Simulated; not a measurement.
# CdO: from the start to rest, part 2 of 2

Wanted: the geometry at rest of CdO (a database structure at a slightly changed volume), relaxing cell and atoms, and its electronic structure there.

DFT, r2SCAN, spin-orbit coupling, plane waves, PAW. Relaxing cell and atoms.

### 3 The log goes on

Output, continued:

```text
SCF iter   4: F=-8828.567112 eV  HF=-8828.567113 eV  |F-HF|=1.87e-7  |Δ(HF+E_count)|=   4.37e-8  Δρ=3.67e-5  dr2=2.36e-7  dr2_τ=4.40e-9  dr2_m=0.00e0 (ungated)  ethr=2.40e-9  |M|=0.00e0 ∫|m|=0.00e0 μB  |m|>n=0.0e0 m-floor=0.0e0 τ_xc=0.0e0  β_m=0.74  ⟨swp⟩=1.0  Hψ=595  notcnv=0
SCF iter   5: F=-8828.567113 eV  HF=-8828.567113 eV  |F-HF|=2.35e-8  |Δ(HF+E_count)|=   5.74e-8  Δρ=1.03e-5  dr2=2.86e-8  dr2_τ=5.84e-10  dr2_m=0.00e0 (ungated)  ethr=7.32e-10  |M|=0.00e0 ∫|m|=0.00e0 μB  |m|>n=0.0e0 m-floor=0.0e0 τ_xc=0.0e0  ⟨swp⟩=6.3  Hψ=2959  notcnv=0
SCF 3 converged in 5 iterations: F = -8828.567113 eV  dr2 = 2.86e-8
relax step   3: F+E_penalty+E_count = -8828.56711256 eV  Δ(F+E_penalty+E_count) = -2.596e-6 eV  max|allowed force component| = 3.944e-29 eV/Å  Δτ_max = 0.0000 Å  P = -0.004 GPa  Ω = 26.054 Å³  energy of the carried Pulay correction = +1.426e-4 eV  (5 SCF iters, dr2 threshold 1.90e-7 eV, accepted)
Projection manifold: j_resolved (fully-relativistic pseudo-atomic orbitals)
Initial wavefunctions: pseudopotential atomic-orbital guess (no wavefunctions were taken with the density)
iter 1 solved again at ethr=5.33e-7 eV; its pass at ethr=3.10e-3 eV (dr2=1.38e-4 eV) is discarded
SCF iter   1: F=-8828.566954 eV  HF=-8828.566954 eV  |F-HF|=1.50e-8  |Δ(HF+E_count)|=         —  Δρ=2.78e-5  dr2=5.02e-8  dr2_τ=4.21e-8  dr2_m=0.00e0 (ungated)  ethr=5.33e-7  |M|=0.00e0 ∫|m|=0.00e0 μB  |m|>n=0.0e0 m-floor=0.0e0 τ_xc=0.0e0  β_m=0.30  ⟨swp⟩=2.2  Hψ=4518  notcnv=0
eigensolver tolerance schedule: the retry pair's looser diagonalisation over-reported the residual by 2755.38 of it (diagonalisation noise at 0.90 of the residual, at the tolerance the schedule requests for it); recorded, not acted on — ethr = c·dr2/N_el stays at c = 1.0e-1
preconditioner: auto → none  [insulator: Δε(μ)=1.082 eV  Ē_g=16.379 eV  σ=0.100 eV  W_gap=0.95  n_scr=14 (ndim 8)  ℏωp=30.9 eV  f_vac=0.004  D(μ)=0.03/eV (n_scr^D=0)  ε∞_Penn≈4.6]
SCF iter   2: F=-8828.566950 eV  HF=-8828.566950 eV  |F-HF|=1.51e-8  |Δ(HF+E_count)|=   4.36e-6  Δρ=1.76e-5  dr2=9.78e-9  dr2_τ=3.13e-9  dr2_m=0.00e0 (ungated)  ethr=1.93e-10  |M|=0.00e0 ∫|m|=0.00e0 μB  |m|>n=0.0e0 m-floor=0.0e0 τ_xc=0.0e0  β_m=0.36  ⟨swp⟩=2.0  Hψ=955  notcnv=0
SCF iter   3: F=-8828.566950 eV  HF=-8828.566950 eV  |F-HF|=5.92e-9  |Δ(HF+E_count)|=   1.01e-8  Δρ=1.06e-5  dr2=3.44e-9  dr2_τ=1.14e-9  dr2_m=0.00e0 (ungated)  ethr=3.76e-11  |M|=0.00e0 ∫|m|=0.00e0 μB  |m|>n=0.0e0 m-floor=0.0e0 τ_xc=0.0e0  β_m=0.52  ⟨swp⟩=1.0  Hψ=595  notcnv=0
SCF iter   4: F=-8828.566950 eV  HF=-8828.566950 eV  |F-HF|=9.09e-11  |Δ(HF+E_count)|=   6.24e-9  Δρ=1.08e-6  dr2=3.92e-11  dr2_τ=1.86e-11  dr2_m=0.00e0 (ungated)  ethr=1.32e-11  |M|=0.00e0 ∫|m|=0.00e0 μB  |m|>n=0.0e0 m-floor=0.0e0 τ_xc=0.0e0  β_m=0.52  ⟨swp⟩=2.2  Hψ=938  notcnv=0
SCF iter   5: F=-8828.566950 eV  HF=-8828.566950 eV  |F-HF|=1.09e-11  |Δ(HF+E_count)|=  8.73e-11  Δρ=2.53e-7  dr2=2.74e-12  dr2_τ=9.10e-13  dr2_m=0.00e0 (ungated)  ethr=1.00e-12  |M|=0.00e0 ∫|m|=0.00e0 μB  |m|>n=0.0e0 m-floor=0.0e0 τ_xc=0.0e0  ⟨swp⟩=4.1  Hψ=1995  notcnv=0
SCF 4 converged in 5 iterations: F = -8828.566950 eV  dr2 = 2.74e-12
relax step   4: F+E_penalty+E_count = -8828.56695012 eV  Δ(F+E_penalty+E_count) = +1.624e-4 eV  max|allowed force component| = 3.261e-29 eV/Å  Δτ_max = 0.0000 Å  P = -0.004 GPa  Ω = 26.054 Å³  stress off target by 4.16e-3 GPa  SCF on the basis re-selected at this cell (its energy is not comparable with the rows above)  (5 SCF iters)
basis re-selected at this cell: Δ(F+E_penalty+E_count) = +1.624e-4 eV, ΔP = -0.000 GPa vs the last step (what re-selecting the basis moved, of the pressure what is left beyond the Pulay correction that the steps carried, after the strain that the cell walked since its last selection, with what the two solves' SCF thresholds leave and, on support functions, any second-order correction that the steps lacked; it is no measure of the basis error at this ecutwfc). This SCF's stress stands 4.16e-3 GPa from its target on what of the cell is left free (relax.cell.stress_tol is 5.00e-2 GPa) and its largest allowed force component is 3.26e-29 eV/Å (relax.f_tol is 3.00e-2 eV/Å): within both
SCF converged after 5 iterations
Magnetization: |M| = 0.0000 μB,  M = (+0.0000, +0.0000, +0.0000) μB
Absolute magnetization: 0.0000 μB (∫|m|)
  site 0: m = (+0.0000, +0.0000, +0.0000) μB, |m| = 0.0000 μB  (R = 0.97 Å)
  site 1: m = (+0.0000, +0.0000, +0.0000) μB, |m| = 0.0000 μB  (R = 0.97 Å)
Free energy (F): -8828.566950 eV
Harris-Foulkes:  -8828.566950 eV  (|F-HF|=1.09e-11)
Internal energy: -8828.565361 eV  (E = F + TS)
E sigma→0 (E₀):  -8828.566156 eV
Entropy (-TS):   -0.001589 eV (-0.794 meV/atom)
Fermi energy:    12.660640 eV
--- Per-component energies (eV) ---
  E_band       = -383.560784
  E_kinetic    = 681.794963
  E_local      = -3046.380109  (includes V_loc(G=0)·N_el)
  E_nonlocal   = 82.609742
  E_hartree    = 1413.036805
  E_xc         = -241.739713
  E_vxc        = -351.036363  (∫ρ·V_xc dr)
  E_paw        = -4258.766413  (= ΣΔE_a)
  E_vpaw       = -600.347301  (= ΣTr[D̂ρ^β])
  E_aug_tail   = 0.001094  (compensation charges beyond the density's cutoff)
  E_vtau       = 23.723606  (kinetic-family band-sum trace: ∫τ·v_τ [+ j·A + Jᵃ·Aᵃ] dr)
  E_ewald      = -3458.524297
  E_core_change = -0.597433  (= ΣΔE_core)
  E_smearing   = -0.001589  (= −TS)
  E_closure    = -0.000000  (closes the sum)
  Σ components = -8828.566950   (vs F -8828.566950, Δ=0.00e0)
--- Forces (eV/Å), atoms counted from 1 ---
  atom   1  Cd    -0.00000000     0.00000000     0.00000000
  atom   2  O      0.00000000    -0.00000000     0.00000000
  max |Σ_I F_I| component: 4.42e-29 eV/Å
--- Stress (GPa, compression-positive) ---
       -0.004158       0.000000       0.000000
        0.000000      -0.004158       0.000000
        0.000000       0.000000      -0.004158
  P = ⅓ Tr σ = -0.0042 GPa (-0.042 kbar)
--- Band table (eV; the first three rows and the last of 35) ---
  k-point 0: bands = ["-90.8155", "-90.8155", "-54.9819", "-54.9819", "-49.2669", "-49.2669", "-49.2669", "-49.2669", "-5.9797", "-5.9797", "5.0664", "5.0664", "5.0664", "5.0664", "5.6503", "5.6503", "5.8778", "5.8778", "5.8778", "5.8778", "10.8721", "10.8721", "10.9350", "10.9350", "10.9350", "10.9350", "12.3732", "12.3732", "27.4762", "27.4762", "30.0298", "30.0298", "30.0298", "30.0298"]
  k-point 1: bands = ["-90.8154", "-90.8154", "-54.9825", "-54.9825", "-49.2685", "-49.2685", "-49.2672", "-49.2672", "-5.9006", "-5.9006", "5.0398", "5.0398", "5.0545", "5.0545", "5.6546", "5.6546", "5.7667", "5.7667", "5.8438", "5.8438", "10.0299", "10.0299", "11.0720", "11.0720", "11.1017", "11.1017", "13.4549", "13.4549", "26.2172", "26.2172", "28.8615", "28.8615", "29.2781", "29.2781"]
  k-point 2: bands = ["-90.8151", "-90.8151", "-54.9840", "-54.9840", "-49.2724", "-49.2724", "-49.2680", "-49.2680", "-5.6931", "-5.6931", "4.9175", "4.9175", "4.9485", "4.9485", "5.4725", "5.4725", "5.7245", "5.7245", "5.8395", "5.8395", "9.0687", "9.0687", "11.5005", "11.5005", "11.5052", "11.5052", "15.0200", "15.0200", "23.7573", "23.7573", "27.2069", "27.2069", "27.6391", "27.6391"]
  k-point 34: bands = ["-90.8142", "-90.8142", "-54.9886", "-54.9886", "-49.2794", "-49.2794", "-49.2755", "-49.2755", "-5.2932", "-5.2932", "4.8661", "4.8661", "5.2303", "5.2303", "5.4724", "5.4724", "5.9420", "5.9420", "6.3937", "6.3937", "9.0928", "9.0928", "9.5034", "9.5034", "10.6765", "10.6765", "18.9458", "18.9458", "21.4348", "21.4348", "22.0763", "22.0763", "24.3350", "24.3350"]
--- Relaxed structure (3 steps of the walk, 3 accepted, 1 SCFs on fresh bases) ---
  F+E_penalty+E_count = -8828.56695012 eV   max|allowed force component| = 3.261e-29 eV/Å   (the final SCF, on the basis selected at the relaxed cell)
  cell:  # Å, volume = 26.0536 Å³
    - [1.7833802115134564e-34, 2.352948157425639, 2.352948157425639]
    - [2.352948157425639, 2.0421295725589356e-34, 2.352948157425639]
    - [2.352948157425639, 2.352948157425639, 2.1695138733813254e-34]
  atoms:
    - { symbol: Cd, position: [-1.116502164557521e-36, 1.2228357040411699e-36, 1.2228357040394292e-36] }
    - { symbol: O, position: [0.49999999999999994, 0.49999999999999994, 0.49999999999999994] }
--- Löwdin populations: 2 sites ---
  site symbol       q [e]
     0     Cd     18.6015
     1      O      7.2253
  spilling = 0.006659 (of n_electrons = 26.000000)
--- Bader charges: 2 sites ---
  site symbol  charge [e]  shift [e]  m_x [muB]  m_y [muB]  m_z [muB]
     0     Cd      1.2483     0.0025     0.0000     0.0000     0.0000
     1      O     -1.2483     0.0025     0.0000     0.0000     0.0000
  estimated error of the sums over rays = 2.2e-4 e
```

Wall time 31 s (2 threads of Arm Neoverse V1, shared host); peak memory 0.49 GiB.

Relaxation path:

```tsv
step	energy from step 1 (eV/cell)	largest force component (eV/Å)	pressure (GPa)	volume (Å³)
1	0.0000	0.0000	-1.01	26.23
2	-0.0007	0.0000	0.28	26.00
3	-0.0007	0.0000	0.00	26.05
4	-0.0006	0.0000	0.00	26.05
```

Step 1 is the start. Step 4 repeats the geometry before on a plane-wave basis chosen anew for that cell, so the energy can jump there without any move; the table keeps such jumps.

| input's cell | before | after | change |
| --- | --- | --- | --- |
| a (Å) | 3.335 | 3.328 | -0.2 % |
| b (Å) | 3.335 | 3.328 | -0.2 % |
| c (Å) | 3.335 | 3.328 | -0.2 % |
| volume (Å³/atom) | 13.12 | 13.03 | -0.7 % |

### 4 Total and projected density of states

Counts of states in windows (eV from the Fermi level; Gaussian smearing of 0.1 eV), total and projected:

```tsv
from	to	total	Cd s	Cd d	O p
-4.5	-4.0	0.47	0.08	0.08	0.29
-4.0	-3.5	1.25	0.23	0.19	0.77
-3.5	-3.0	0.39	0.06	0.04	0.27
-3.0	-2.5	0.54	0.02	0.04	0.46
-2.5	-2.0	0.65	0.01	0.04	0.56
-2.0	-1.5	1.11	0.01	0.09	0.96
-1.5	-1.0	0.62	0.01	0.06	0.53
-1.0	-0.5	0.80	0.00	0.10	0.68
-0.5	0.0	0.18	0.00	0.02	0.15
0.0	0.5	0.00	0.00	0.00	0.00
0.5	1.0	0.02	0.01	0.00	0.01
1.0	1.5	0.02	0.01	0.00	0.01
1.5	2.0	0.03	0.02	0.00	0.01
2.0	2.5	0.07	0.03	0.00	0.02
2.5	3.0	0.02	0.01	0.00	0.01
3.0	3.5	0.08	0.04	0.00	0.03
```

### 5 Charges

By element, from the tables in the log (a charge is positive for electrons lost): Löwdin charges also hold the electrons that the projection spills.

```tsv
element	atoms	Bader charge (e)	Bader volume (Å³)	Löwdin charge (e)
Cd	1	+1.25	13.9	+1.40
O	1	-1.25	12.2	-1.22
```

Löwdin charges rest on a small set of atomic orbitals that misses 0.7 % of the electrons, so they need not add up to the cell's charge and can differ from Bader's even in sign.

### 6 Maps of the fields

Maps in the plane spanned by b and c at height 0.000 along a (axes of the input's cell), one cell: b runs left to right (10 points from zero), c bottom to top (10 points), 60° apart. These are the smooth PAW fields, not the true ones near the nuclei.

Valence density. Ten steps from '0' (0.09 e/Å³) to '9' (26.50 e/Å³), finer at the low end (step k begins (100^(k/10) - 1)/99 of the way up):
```
9973000037
6763100013
2332000000
0010000000
0000000000
0000000010
2000000233
6310001367
9730000379
9962000269
```

ELF less spin currents. Values, 10 rows by 10 columns:
```
0.74 0.74 0.53 0.32 0.10 0.07 0.07 0.10 0.32 0.53
0.48 0.53 0.48 0.32 0.12 0.08 0.10 0.08 0.12 0.32
0.22 0.32 0.32 0.22 0.10 0.08 0.12 0.12 0.08 0.10
0.08 0.10 0.12 0.10 0.08 0.07 0.10 0.12 0.10 0.07
0.06 0.07 0.08 0.08 0.07 0.06 0.07 0.08 0.08 0.07
0.08 0.07 0.10 0.12 0.10 0.07 0.08 0.10 0.12 0.10
0.22 0.10 0.08 0.12 0.12 0.08 0.10 0.22 0.32 0.32
0.48 0.32 0.12 0.08 0.10 0.08 0.12 0.32 0.48 0.53
0.74 0.53 0.32 0.10 0.07 0.07 0.10 0.32 0.53 0.74
0.92 0.74 0.48 0.22 0.08 0.06 0.08 0.22 0.48 0.74
```

Atoms within 0.2 Å of the plane, in fractions of b and c: Cd at (0.00, 0.00).

### 7 What came out

What follows sums up all 2 parts.

| quantity | value |
| --- | --- |
| moves | 2 |
| energy gained | 0.4 meV/atom |
| largest move | 0.00 Å |
| space group (0.01 Å), before / after | Fm-3m / Fm-3m |
| cell | a = 3.328 Å, b = 3.328 Å, c = 3.328 Å, α = 60.00°, β = 60.00°, γ = 60.00° |
| volume | 13.03 Å³/atom (-0.7 %) |
| pressure at the end | 0.00 GPa |
| gap by band count | 0.12 eV, narrow against the smearing |
| Bader charges | Cd +1.25, O -1.25 e |
| moments | none |

**Reading.** The volume shrank by 0.7 %, and the atoms end where they began within the cell. With 48 symmetry operations imposed, the end may be a saddle point towards distortions that break them. Counting bands on this mesh leaves a gap of 0.12 eV, but the smearing partly bridges it; a finer mesh and a narrower smearing would have to settle it. The spin density vanishes in this state. No starting moment was given, so this is set by the input, not found. By Bader's partition Cd gives up most (+1.25 e) and O takes most (-1.25 e).

Limits of this run: the gap is not wide against the smearing.
